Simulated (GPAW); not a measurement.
# Al (Fm-3m) in GPAW: further runs

Aim: see how the results for Al move with the level of theory and the settings. Levels: vdW-DF-cx, C09-vdW, SCAN+D3(BJ). Tasks: equation of state, band structure.

Everything below comes from runs of GPAW 26.7.0. Logs are shortened: lines on timing, memory, paths and dates and some standing lists are left out, and cuts for length are marked. The log counts tension as positive stress, the text compression.

**Experimental background.**

From “The interpretation of polycrystalline coherent inelastic neutron scattering from aluminium”, 2013, pmc:3831299, for a bulk crystal of Al: bulk modulus 76.9 GPa.

How close the calculation comes is told below.

### 1 The crystal as given

It takes space group Fm-3m (No. 225, cubic). Conventional cell: a = 4.050 Å, b = 4.050 Å, c = 4.050 Å, α = 90.00°, β = 90.00°, γ = 90.00°. Al (site symmetry m-3m) is surrounded by 12 Al at 2.86 Å.

### 2 Equation of state, vdW-DF-cx

The input, run.py:

```python
from ase.eos import EquationOfState
from ase.io import Trajectory, read
from ase.units import GPa
from gpaw import GPAW, PW

atoms = read('Al.cif')

traj = Trajectory('eos.traj', 'w')
volumes, energies = [], []
for x in [0.94, 0.96, 0.98, 1.0, 1.02, 1.04, 1.06]:
    a = atoms.copy()
    a.set_cell(atoms.cell * x**(1 / 3), scale_atoms=True)
    calc = GPAW(mode=PW(600),
                xc={'name': 'vdW-DF-cx', 'backend': 'libvdwxc'},
                kpts={'size': (11, 11, 11), 'gamma': True},
                occupations={'name': 'fermi-dirac', 'width': 0.05},
                nbands=7,
                convergence={'density': 1e-05, 'energy': 1e-05},
                maxiter=150,
                txt=f'eos-{x:.2f}.txt')
    a.calc = calc
    energies.append(a.get_potential_energy(force_consistent=True))
    volumes.append(a.get_volume())
    calc.write(f'eos-{x:.2f}.gpw')
    traj.write(a)
    print(f'{x:.2f} {volumes[-1]:10.4f} A^3 {energies[-1]:14.6f} eV', flush=True)

v0, e0, B = EquationOfState(volumes, energies, eos='birchmurnaghan').fit()
print(f'V0 = {v0:.4f} A^3, E0 = {e0:.6f} eV, B0 = {B / GPa:.2f} GPa')
```

The input, Al.cif:

```cif
data_Al
_cell_length_a 2.86350669
_cell_length_b 2.86350669
_cell_length_c 2.86350669
_cell_angle_alpha 60.00000000
_cell_angle_beta 60.00000000
_cell_angle_gamma 60.00000000
_space_group_name_H-M_alt 'P1'
_space_group_name_Hall 'P 1'
_space_group_IT_number 1
loop_
_space_group_symop_operation_xyz
'x,y,z'
loop_
_atom_site_label
_atom_site_type_symbol
_atom_site_symmetry_multiplicity
_atom_site_Wyckoff_symbol
_atom_site_fract_x
_atom_site_fract_y
_atom_site_fract_z
_atom_site_occupancy
Al1 Al 1 a 0.0000000000 0.0000000000 0.0000000000 1
```

Potentials or basis: GPAW PAW data sets (gpaw-data 1.2.1), pw.

Started as:

```console
$ OMP_NUM_THREADS=1 python run.py
```

Output:

```text
__  _  _
 | _ |_)|_||  |
 |__||  | ||/\| - 26.7.0

Input parameters:
  mode=PW(ecut=600.0),
  convergence={'density': 1e-05, 'energy': 1e-05},
  kpts=MonkhorstPack(size=(11, 11, 11), gamma=True),
  maxiter=150,
  nbands=7,
  occupations=Occupations(name='fermi-dirac', width=0.05),
  xc=XC(name='vdW-DF-cx', backend='libvdwxc')

Diagonalizing LCAO Hamiltonian
Converting LCAO to pw mode

       Al

Atoms  # Å, Bohr magnetons
|   | symbol |        x |        y |        z |    initial magnetic moments |
|---|--------|----------|----------|----------|-----------------------------|
| 0 |     Al | 0.000000 | 0.000000 | 0.000000 | ( 0.0000,  0.0000,  0.0000) |

Unit cell  # Å
| periodic |        x |        y |        z |  lengths |    angles |
|----------|----------|----------|----------|----------|-----------|
|      yes | 2.805051 | 0.000000 | 0.000000 | 2.805051 | 60.000000 |
|      yes | 1.402526 | 2.429246 | 0.000000 | 2.805051 | 60.000000 |
|      yes | 1.402526 | 0.809749 | 2.290315 | 2.805051 | 60.000000 |

Number of symmetries: 48
Symmetry operations  # r_c * U_cc + t_c -> r_c
|    | kind |            matrix            |
|----|------|------------------------------|
|  0 |  σ   |  1, 0, 0,  1, 0,-1,  1,-1, 0 |
|  1 |  C2  |  1, 0, 0,  1,-1, 0,  1, 0,-1 |
|  2 |  E   |  1, 0, 0,  0, 1, 0,  0, 0, 1 |
|  3 |  σ   |  1, 0, 0,  0, 0, 1,  0, 1, 0 |
|  4 |  C4  |  1, 0,-1,  1, 0, 0,  1,-1, 0 |
|  5 |  S6  |  1, 0,-1,  1,-1, 0,  1, 0, 0 |
|  6 |  σ   |  1, 0,-1,  0, 1,-1,  0, 0,-1 |
|  7 |  C3  |  1, 0,-1,  0, 0,-1,  0, 1,-1 |
|  8 |  S6  |  1,-1, 0,  1, 0, 0,  1, 0,-1 |
|  9 |  C4  |  1,-1, 0,  1, 0,-1,  1, 0, 0 |
| 10 |  C3  |  1,-1, 0,  0,-1, 1,  0,-1, 0 |
| 11 |  σ   |  1,-1, 0,  0,-1, 0,  0,-1, 1 |
| 12 |  σ   |  0, 1, 0,  1, 0, 0,  0, 0, 1 |
| 13 |  C4  |  0, 1, 0,  0, 1,-1, -1, 1, 0 |
| 14 |  C3  |  0, 1, 0,  0, 0, 1,  1, 0, 0 |
| 15 |  S6  |  0, 1, 0, -1, 1, 0,  0, 1,-1 |
| 16 |  C2  |  0, 1,-1,  1, 0,-1,  0, 0,-1 |
| 17 |  σ   |  0, 1,-1,  0, 1, 0, -1, 1, 0 |
| 18 |  S4  |  0, 1,-1,  0, 0,-1,  1, 0,-1 |
| 19 |  C4  |  0, 1,-1, -1, 1, 0,  0, 1, 0 |
| 20 |  C3  |  0, 0, 1,  1, 0, 0,  0, 1, 0 |
| 21 |  σ   |  0, 0, 1,  0, 1, 0,  1, 0, 0 |
| 22 |  S6  |  0, 0, 1,  0,-1, 1, -1, 0, 1 |
| 23 |  C4  |  0, 0, 1, -1, 0, 1,  0,-1, 1 |
| 24 |  S4  |  0, 0,-1,  1, 0,-1,  0, 1,-1 |
| 25 |  C3  |  0, 0,-1,  0, 1,-1,  1, 0,-1 |
| 26 |  C2  |  0, 0,-1,  0,-1, 0, -1, 0, 0 |
| 27 |  S6  |  0, 0,-1, -1, 0, 0,  0,-1, 0 |
| 28 |  S4  |  0,-1, 1,  1,-1, 0,  0,-1, 0 |
| 29 |  C4  |  0,-1, 1,  0, 0, 1, -1, 0, 1 |
| 30 |  C2  |  0,-1, 1,  0,-1, 0,  1,-1, 0 |
| 31 |  σ   |  0,-1, 1, -1, 0, 1,  0, 0, 1 |
| 32 |  C3  |  0,-1, 0,  1,-1, 0,  0,-1, 1 |
| 33 |  S6  |  0,-1, 0,  0, 0,-1, -1, 0, 0 |
| 34 |  S4  |  0,-1, 0,  0,-1, 1,  1,-1, 0 |
| 35 |  C2  |  0,-1, 0, -1, 0, 0,  0, 0,-1 |
| 36 |  C2  | -1, 1, 0,  0, 1, 0,  0, 1,-1 |
| 37 |  S6  | -1, 1, 0,  0, 1,-1,  0, 1, 0 |
| 38 |  S4  | -1, 1, 0, -1, 0, 1, -1, 0, 0 |
| 39 |  C3  | -1, 1, 0, -1, 0, 0, -1, 0, 1 |
| 40 |  S6  | -1, 0, 1,  0, 0, 1,  0,-1, 1 |
| 41 |  C2  | -1, 0, 1,  0,-1, 1,  0, 0, 1 |
| 42 |  C3  | -1, 0, 1, -1, 1, 0, -1, 0, 0 |
| 43 |  S4  | -1, 0, 1, -1, 0, 0, -1, 1, 0 |
| 44 |  C2  | -1, 0, 0,  0, 0,-1,  0,-1, 0 |
| 45 |  i   | -1, 0, 0,  0,-1, 0,  0, 0,-1 |
| 46 |  σ   | -1, 0, 0, -1, 1, 0, -1, 0, 1 |
| 47 |  C2  | -1, 0, 0, -1, 0, 1, -1, 1, 0 |

BZ-sampling:
  Number of BZ points: 1331
  Number of IBZ points: 56

  Monkhorst-Pack size: [11, 11, 11]
  Monkhorst-Pack shift: [0, 0, 0]

K-points  # in reciprocal-cell coordinates
|     |                                coordinates |     weight |
|-----|--------------------------------------------|------------|
|   0 | (  0.00000000,   0.00000000,   0.00000000) | 0.00075131 |
|   1 | (  0.09090909,   0.09090909,   0.00000000) | 0.00450789 |
|   2 | (  0.09090909,   0.09090909,   0.09090909) | 0.00601052 |
|   3 | (  0.18181818,   0.09090909,   0.09090909) | 0.00901578 |
|   4 | (  0.18181818,   0.18181818,   0.00000000) | 0.00450789 |
|   5 | (  0.18181818,   0.18181818,   0.09090909) | 0.01803156 |
|   6 | (  0.18181818,   0.18181818,   0.18181818) | 0.00601052 |
|   7 | (  0.27272727,   0.18181818,   0.09090909) | 0.01803156 |
|   8 | (  0.27272727,   0.18181818,   0.18181818) | 0.01803156 |
|   9 | (  0.27272727,   0.27272727,   0.00000000) | 0.00450789 |
| ... |                                            |            |
|  55 | (  0.45454545,   0.45454545,   0.45454545) | 0.00601052 |

Plane wave coefficients: 534
Cutoff: 600.0 eV

Spin-components: 1 (collinear spins)
Bands:           7
Projectors:      5
Spin-degeneracy: 2
Datatype:        complex128

Parallelization:
  kpt:    1
  domain: 1
  band:   1

Density:
  Valence electrons: 3.0
  Components: 1
  Grid points: [16 16 16]
  Charge: 0.0  # |e|

Potential:
  Grid points: [16 16 16]

species:
  Al:
    name:    Aluminium
    Z:       13.0
    valence: 3
    core:    10
    charge:  0.0  # [|e|]
    compensation charges:
      type: gauss
      rc: 0.34  # [Å]
      lmax: 2
    cutoffs:
      filter: 1.91  # [Å]
      core: 2.36  # [Å]
    projectors
    | kind |    occ | energy [eV] | rcut [Å] |
    |------|--------|-------------|----------|
    |   3s |  2.000 |      -7.753 |    1.085 |
    |   3p |  1.000 |      -2.712 |    1.085 |
    |    s |        |      19.459 |    1.085 |
    |    p |        |      24.499 |    1.085 |
    |    d |        |       0.000 |    1.085 |

    Using partial waves for Al as LCAO basis

Reference energy: -6603.423265  # eV

eigensolver:
  PPCG
  Converge bands: occupied
  niter=2

density mixing:
  MSR1-Mixer
  Pratt-step length: 0.05
  Maximum mixing coefficient: 0.75
  Old densities: 10
  SVD Regularization: 0.005
  Good broyden scale: 1.0
  Trust region scale: 1.0
  Backstep threshold: 4.0
  History deletion threshold: 6.0
  Fourier metric: weight=20.0, sigma=0.015

occupation numbers:
  Fermi-Dirac:
    width: 0.0500  # eV

poisson solver:
  ecut: 4800.0  # eV

xc functional:
  name: vdW-DF-cx with libvdwxc
  Mode: serial
  Semilocal: GGA_X_LV_RPW86+LDA_C_PW with 2 nearest neighbor stencil
  Local blocksize: 32 x 32 x 32
  PAW datasets: PBE

convergence criteria:
- Maximum integral of absolute [dens]ity change: 1e-05 electrons / valence electron
- Maximum [total energy] change in last 3 cyles: 1e-05 eV / valence electron
- Maximum integral of absolute [eigenst]ate change: 4e-08 eV^2 / valence electron
maximum number of iterations: 150

SCF iterations
|iter     | |      energy | eigst |  dens |
|---------|-|-------------|-------|-------|
|iter:   1| |    1.893867 | -0.20 |       |
|iter:   2| |    1.893196 | -3.39 | -0.98 |
|iter:   3| |    1.889738 | -3.80 | -1.00 |
|iter:   4| |    1.889233 | -4.45 | -1.55 |
|iter:   5| |    1.889232 | -6.53 | -2.97 |
|iter:   6| |    1.889232c| -7.22 | -3.42 |
|iter:   7| |    1.889232c| -8.35c| -4.70 |
|iter:   8| |    1.889232c| -8.76c| -5.13c|

Converged in 8 steps
Energy contributions relative to reference atoms: (reference = -6603.423265)

Energy contributions:
  Kinetic:           5.343166
  Coulomb:          -2.950973
  Zero:             -0.009445
  External:          0.000000
  Xc:               -0.491496
  Entropy:          -0.004041
  Spinorbit:         0.000000
  ----------------------------
  Free energy:       1.887212
  Extrapolated:      1.889232

dipole moment: (-9.612888, -5.550003, -3.924445)  # |e|*Ang

Fermi level: 7.744
Eigenvalues  # (at kpt = [0.000, 0.000, 0.000])
| band index |      eig [eV] | occ [0-2] |
|------------|---------------|-----------|
|          0 |        -3.772 |     2.000 |
|          1 |        20.667 |     0.000 |
|          2 |        20.667 |     0.000 |
|          3 |        20.667 |     0.000 |
|          4 |        22.622 |     0.000 |
|          5 |        22.622 |     0.000 |
|          6 |        22.622 |     0.000 |

No gap
No difference between direct/indirect transitions
# Writing to eos-0.94.gpw (mode='')
```

Wall time 15 s (1 thread of AMD EPYC 9R45 (Zen 5), shared host); peak memory 0.19 GiB.

Results:

```
Equilibrium volume                      : 16.68 Å³/atom
Bulk modulus                            : 78 GPa
Pressure derivative of the bulk modulus : 4.4
```

Energy against volume, from the lowest point:
```tsv
volume (Å³/atom)	energy (meV/atom)
15.607	18.93
15.939	8.68
16.271	2.50
16.603	0.00
16.935	0.80
17.267	4.57
17.599	10.98
```

Caveat: the PAW data sets were made with another functional, which shifts forces and pressure a little.

### 3 Band structure, C09-vdW

The input, run.py:

```python
from ase.dft.bandgap import bandgap
from ase.io import read, write
from gpaw import GPAW, PW

atoms = read('Al.cif')

calc = GPAW(mode=PW(600),
            xc={'name': 'C09-vdW', 'backend': 'libvdwxc'},
            kpts={'size': (11, 11, 11), 'gamma': True},
            occupations={'name': 'fermi-dirac', 'width': 0.05},
            nbands=7,
            convergence={'density': 1e-05, 'energy': 1e-05},
            maxiter=150,
            txt='gpaw.txt')
atoms.calc = calc
energy = atoms.get_potential_energy()
forces = atoms.get_forces()
calc.write('gs.gpw')
write('result.traj', atoms)
print(f'Energy: {energy:.6f} eV')
print('Forces (eV/A):')
print(forces.round(4))
print('Fermi level:', round(calc.get_fermi_level(), 4), 'eV')
print(f'Gap: {bandgap(calc)[0]:.4f} eV, direct: {bandgap(calc, direct=True)[0]:.4f} eV')

path = atoms.cell.bandpath('GXWKGLUWLK,UX', npoints=100, eps=1e-4)
bs_calc = calc.fixed_density(kpts=path, symmetry='off', nbands=13,
                             convergence={'bands': 'CBM+6.0', 'eigenstates': 1e-6}, txt='bands.txt')
bs = bs_calc.band_structure()
bs.write('bs.json')
print(f'Gap on the path: {bandgap(bs_calc)[0]:.4f} eV')
```

Al.cif is that of step 2.

Potentials or basis: GPAW PAW data sets (gpaw-data 1.2.1), pw.

Started as:

```console
$ OMP_NUM_THREADS=1 python run.py
```

Run time: 5.4 s. Hardware: 1 thread of AMD EPYC 9R45 (Zen 5), shared host; peak memory 0.17 GiB.

It converged, with:

```yaml
Free_energy: 2.7897 eV
Band_gap_along_the_path: none (metal or under the smearing width)
```

Levels at the corners of the path, in eV from the Fermi level:
| point | band 1 | band 2 | band 3 | band 4 | band 5 |
| --- | --- | --- | --- | --- | --- |
| Γ | -11.09 | 12.55 | 12.55 | 12.55 | 13.99 |
| X | -2.93 | -1.60 | 5.23 | 5.54 | 5.54 |
| W | -0.86 | -0.86 | 0.18 | 1.07 | 15.78 |
| K | -1.90 | -1.36 | -0.41 | 6.51 | 8.17 |
| Γ | -11.09 | 12.55 | 12.55 | 12.55 | 13.99 |
| L | -4.58 | -4.38 | 11.31 | 11.31 | 11.41 |
| U | -1.90 | -1.36 | -0.41 | 6.51 | 8.17 |
| W | -0.86 | -0.86 | 0.18 | 1.07 | 15.78 |
| L | -4.58 | -4.38 | 11.31 | 11.31 | 11.41 |
| K | -1.90 | -1.36 | -0.41 | 6.51 | 8.17 |
| U | -1.90 | -1.36 | -0.41 | 6.51 | 8.17 |
| X | -2.93 | -1.60 | 5.23 | 5.54 | 5.54 |

Caveat: the PAW data sets were made with another functional, which shifts forces and pressure a little.

### 4 Equation of state, SCAN+D3(BJ)

The input, run.py:

```python
from ase import Atoms
from ase.calculators.mixing import SumCalculator
from ase.eos import EquationOfState
from ase.io import Trajectory
from ase.units import GPa
from dftd3.ase import DFTD3
from gpaw import GPAW, PW

atoms = Atoms(['Al'],
              cell=[[0.0, 2.024805, 2.024805],
                    [2.024805, 0.0, 2.024805],
                    [2.024805, 2.024805, 0.0]],
              scaled_positions=[[0.0, 0.0, 0.0]],
              pbc=True)

traj = Trajectory('eos.traj', 'w')
volumes, energies = [], []
for x in [0.94, 0.96, 0.98, 1.0, 1.02, 1.04, 1.06]:
    a = atoms.copy()
    a.set_cell(atoms.cell * x**(1 / 3), scale_atoms=True)
    calc = GPAW(mode=PW(600),
                xc='MGGA_X_SCAN+MGGA_C_SCAN',
                kpts={'size': (11, 11, 11), 'gamma': True},
                occupations={'name': 'fermi-dirac', 'width': 0.05},
                nbands=7,
                convergence={'density': 1e-05, 'energy': 1e-05},
                maxiter=150,
                txt=f'eos-{x:.2f}.txt')
    a.calc = SumCalculator([calc, DFTD3(method='scan', damping='d3bj')])
    energies.append(a.get_potential_energy())
    volumes.append(a.get_volume())
    p = -a.get_stress()[:3].mean() / GPa
    calc.write(f'eos-{x:.2f}.gpw')
    traj.write(a)
    print(f'{x:.2f} {volumes[-1]:10.4f} A^3 {energies[-1]:14.6f} eV {p:9.3f} GPa', flush=True)

v0, e0, B = EquationOfState(volumes, energies, eos='birchmurnaghan').fit()
print(f'V0 = {v0:.4f} A^3, E0 = {e0:.6f} eV, B0 = {B / GPa:.2f} GPa')
```

Potentials or basis: GPAW PAW data sets (gpaw-data 1.2.1), pw.

Started as:

```console
$ OMP_NUM_THREADS=1 python run.py
```

Output:

```text
__  _  _
 | _ |_)|_||  |
 |__||  | ||/\| - 26.7.0

Input parameters:
  mode=PW(ecut=600.0),
  convergence={'density': 1e-05, 'energy': 1e-05},
  kpts=MonkhorstPack(size=(11, 11, 11), gamma=True),
  maxiter=150,
  nbands=7,
  occupations=Occupations(name='fermi-dirac', width=0.05),
  xc=XC(name='MGGA_X_SCAN+MGGA_C_SCAN')

Diagonalizing LCAO Hamiltonian
Converting LCAO to pw mode

       Al

Atoms  # Å, Bohr magnetons
|   | symbol |        x |        y |        z |    initial magnetic moments |
|---|--------|----------|----------|----------|-----------------------------|
| 0 |     Al | 0.000000 | 0.000000 | 0.000000 | ( 0.0000,  0.0000,  0.0000) |

Unit cell  # Å
| periodic |        x |        y |        z |  lengths |    angles |
|----------|----------|----------|----------|----------|-----------|
|      yes | 0.000000 | 1.983471 | 1.983471 | 2.805051 | 60.000000 |
|      yes | 1.983471 | 0.000000 | 1.983471 | 2.805051 | 60.000000 |
|      yes | 1.983471 | 1.983471 | 0.000000 | 2.805051 | 60.000000 |

Number of symmetries: 48
Symmetry operations  # r_c * U_cc + t_c -> r_c
|    | kind |            matrix            |
|----|------|------------------------------|
|  0 |  σ   |  1, 0, 0,  1, 0,-1,  1,-1, 0 |
|  1 |  C2  |  1, 0, 0,  1,-1, 0,  1, 0,-1 |
|  2 |  E   |  1, 0, 0,  0, 1, 0,  0, 0, 1 |
|  3 |  σ   |  1, 0, 0,  0, 0, 1,  0, 1, 0 |
|  4 |  C4  |  1, 0,-1,  1, 0, 0,  1,-1, 0 |
|  5 |  S6  |  1, 0,-1,  1,-1, 0,  1, 0, 0 |
|  6 |  σ   |  1, 0,-1,  0, 1,-1,  0, 0,-1 |
|  7 |  C3  |  1, 0,-1,  0, 0,-1,  0, 1,-1 |
|  8 |  S6  |  1,-1, 0,  1, 0, 0,  1, 0,-1 |
|  9 |  C4  |  1,-1, 0,  1, 0,-1,  1, 0, 0 |
| 10 |  C3  |  1,-1, 0,  0,-1, 1,  0,-1, 0 |
[... 141 lines left out ...]
- Maximum integral of absolute [eigenst]ate change: 4e-08 eV^2 / valence electron
maximum number of iterations: 150

SCF iterations
|iter     | |      energy | eigst |  dens |
|---------|-|-------------|-------|-------|
|iter:   1| |   -7.807807 | -0.14 |       |
|iter:   2| |   -7.641786 | -2.56 | -1.01 |
|iter:   3| |-14813485.538241 | +7.17 | -1.00 |
|iter:   4| |   -6.663332 | +2.67 | +3.10 |
|iter:   5| |   -7.643480 | -0.52 | -1.02 |
|iter:   6| |   -7.647772 | -2.94 | -1.57 |
|iter:   7| |   -7.649486 | -4.08 | -1.99 |
|iter:   8| |   -7.649747 | -5.03 | -2.62 |
|iter:   9| |   -7.650002 | -4.64 | -2.72 |
|iter:  10| |   -7.649855 | -5.08 | -2.43 |
|iter:  11| |   -7.649866 | -6.06 | -3.36 |
|iter:  12| |   -7.649854c| -6.53 | -3.42 |
|iter:  13| |   -7.649858c| -7.34 | -3.82 |
|iter:  14| |   -7.649856c| -8.23c| -4.71 |
|iter:  15| |   -7.649856c| -8.98c| -4.56 |
|iter:  16| |   -7.649856c| -7.58c| -5.29c|

Converged in 16 steps
Energy contributions relative to reference atoms: (reference = -6603.423265)

Energy contributions:
  Kinetic:           4.086130
  Coulomb:          -1.767017
  Zero:             -0.017562
  External:          0.000000
  Xc:               -9.949666
  Entropy:          -0.003483
  Spinorbit:         0.000000
  ----------------------------
  Free energy:      -7.651598
  Extrapolated:     -7.649856

dipole moment: (-6.786234, -6.786234, -6.786234)  # |e|*Ang

Fermi level: 7.699
Eigenvalues  # (at kpt = [0.000, 0.000, 0.000])
| band index |      eig [eV] | occ [0-2] |
|------------|---------------|-----------|
|          0 |        -4.222 |     2.000 |
|          1 |        21.181 |     0.000 |
|          2 |        21.181 |     0.000 |
|          3 |        21.181 |     0.000 |
|          4 |        23.126 |     0.000 |
|          5 |        23.126 |     0.000 |
|          6 |        23.126 |     0.000 |

No gap
No difference between direct/indirect transitions

Stress tensor  # eV/Ang^3
|         x |         y |         z |
|-----------|-----------|-----------|
| -0.019785 |  0.000000 | -0.000000 |
|  0.000000 | -0.019785 |  0.000000 |
| -0.000000 |  0.000000 | -0.019785 |

# Writing to eos-0.94.gpw (mode='')
```

stdout:

```text
0.94    15.6066 A^3      -7.755056 eV     2.079 GPa
0.96    15.9386 A^3      -7.757426 eV     0.216 GPa
0.98    16.2707 A^3      -7.756121 eV    -1.434 GPa
1.00    16.6027 A^3      -7.751600 eV    -2.866 GPa
1.02    16.9348 A^3      -7.744411 eV    -4.127 GPa
1.04    17.2668 A^3      -7.734559 eV    -5.290 GPa
1.06    17.5989 A^3      -7.722440 eV    -6.344 GPa
V0 = 15.9813 A^3, E0 = -7.757415 eV, B0 = 81.77 GPa
```

eos-0.96.txt:

```text
SCF iterations
|iter     | |      energy | eigst |  dens |
|---------|-|-------------|-------|-------|
|iter:   1| |   -7.817431 | -0.14 |       |
|iter:   2| |   -7.652199 | -2.57 | -1.00 |
|iter:   3| |-1435940.064064 | +6.15 | -0.99 |
|iter:   4| |   -6.630458 | +2.65 | +2.60 |
|iter:   5| |   -7.649397 | -0.51 | -1.01 |
[... 36 lines left out ...]
|          3 |        20.817 |     0.000 |
|          4 |        22.594 |     0.000 |
|          5 |        22.594 |     0.000 |
|          6 |        22.594 |     0.000 |

No gap
No difference between direct/indirect transitions

Stress tensor  # eV/Ang^3
|         x |         y |         z |
|-----------|-----------|-----------|
| -0.007880 |  0.000000 |  0.000000 |
|  0.000000 | -0.007880 |  0.000000 |
|  0.000000 |  0.000000 | -0.007880 |

# Writing to eos-0.96.gpw (mode='')
```

Wall time 70 s (1 thread of AMD EPYC 9R45 (Zen 5), shared host); peak memory 0.35 GiB.

What came out:

```yaml
Equilibrium_volume: "15.98 Å³/atom (rough: see the caveat)"
Bulk_modulus: 81 GPa (rough)
```

Energy against volume, from the lowest point:
```
volume (Å³/atom)  energy (meV/atom)
          15.607               2.35
          15.939               0.00
          16.271               1.29
          16.603               5.77
          16.935              12.89
          17.267              22.65
          17.599              34.66
```

Caveat: the PAW data sets were made with another functional, which shifts forces and pressure a little.

### 5 How close it comes

Step 2. A measured bulk modulus of Al is 76.9 GPa (quoted in “The interpretation of polycrystalline coherent inelastic neutron scattering from aluminium”, 2013, pmc:3831299); the calculated 78 GPa misses it by +1.1 %. The fit is for a static lattice scaled at fixed shape and fixed fractional positions. The cell as given is a measured one (16.60 Å³/atom); vdW-DF-cx puts the equilibrium volume +0.5 % from it, thermal expansion not counted.
